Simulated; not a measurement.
The system is InTe.

```
Te In
1.0
     0.00000    3.08000    3.08000
     3.08000    0.00000    3.08000
     3.08000    3.08000    0.00000
Te In
1 1
Cartesian
  3.0800 3.0800 3.0800
  0.0000 0.0000 0.0000
```

Program: an electronic-structure code. Alike in all runs: cell as given. Hardware: 1 thread of Arm Neoverse V1 (shared host).

Order these runs on this cell by their wall time, lowest first.
A. task band structure; level BLYP+D3(BJ); potentials or basis NC; spin collinear, ferromagnetic start; k mesh 8 × 8 × 8; cutoff (eV) 1120; smearing cold 0.15 eV; points for each segment of the path 14; other keys hamiltonian.dispersion = d3bj; scf.occupations.method = cold; …; mesh quality not flagged
B. task single point; level HSE06+D4; potentials or basis NC; spin collinear, zero start; k mesh 4 × 4 × 4; cutoff (eV) 1120; smearing fermi-dirac 0.1 eV; other keys hamiltonian.pseudopotentials = kind nc; …; mesh quality coarse
C. task single point; level LDA; potentials or basis built-in PAW; spin off; k mesh 8 × 8 × 8; cutoff (eV) 420; smearing tetrahedron; mesh quality not flagged

C (3.4 s), A (60 s), B (210 s).

Caveats: some runs use coarse meshes; the starting moments weren't kept (some runs); with tetrahedron occupations forces and stress needn't match the slope of the energy (some runs).
